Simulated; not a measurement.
## Point defect: Sb on a Sn site in Sn

These are results of an electronic-structure code, DFT PBE, scalar-relativistic, plane waves, PAW, not measurements. Settings: 420 eV cutoff, 3×3×3 k-mesh, Gaussian smearing of 0.10 eV, no spin polarisation.

Host crystal, relaxed:

```yaml
crystal:
  lattice:
    - [0.00000, 3.32911, 3.32911]
    - [3.32911, 0.00000, 3.32911]
    - [3.32911, 3.32911, 0.00000]
  atoms:
    - { symbol: Sn, position: [0.00000, 0.00000, 0.00000] }
    - { symbol: Sn, position: [0.25000, 0.25000, 0.25000] }
```

Supercell of 32 atoms, rows in host cell vectors: -3 1 1; 1 1 -3; 1 -3 1. Atoms relax at the host's cell, keeping the symmetry that the supercell leaves at the site. The cell is small, so energies carry finite-size errors of tenths of an eV. The host is a metal. Atoms are taken from and returned to the elements' standard states.

A cell with an odd number of electrons and no spin polarisation is a metal by construction and may be lower with spin. Spin-orbit coupling is left out, which matters for the bands and energies of heavy elements.

Defect: Sb on a Sn site at (0.000, 0.000, 0.000) of the host cell.

Question: What is the formation energy of the neutral defect?

Answer: 0.23 eV.

Question: Does the neutral defect carry a moment, and how do its surroundings relax?

Answer: The neutral run had no spin polarisation, so a moment wasn't tested. The nearest neighbours before are 4 Sn at 2.88 Å; after relaxation the atoms near the site are 4 Sn at 2.94 Å; the largest move is 0.05 Å.

Run times: 4 of the runs behind this (inputs of 2 to 32 atoms) took 6.6 s to 1.7 min of wall time each, on 1 to 4 threads of Arm Neoverse V2 or Intel Xeon Platinum 8488C (Sapphire Rapids), where recorded. Of these: PBE single point, 19 s on 4 threads; PBE relaxation, 1.7 min on 4 threads. Each time covers all that its run computed. Some machines were shared, so the times are rough. The program was a development build.
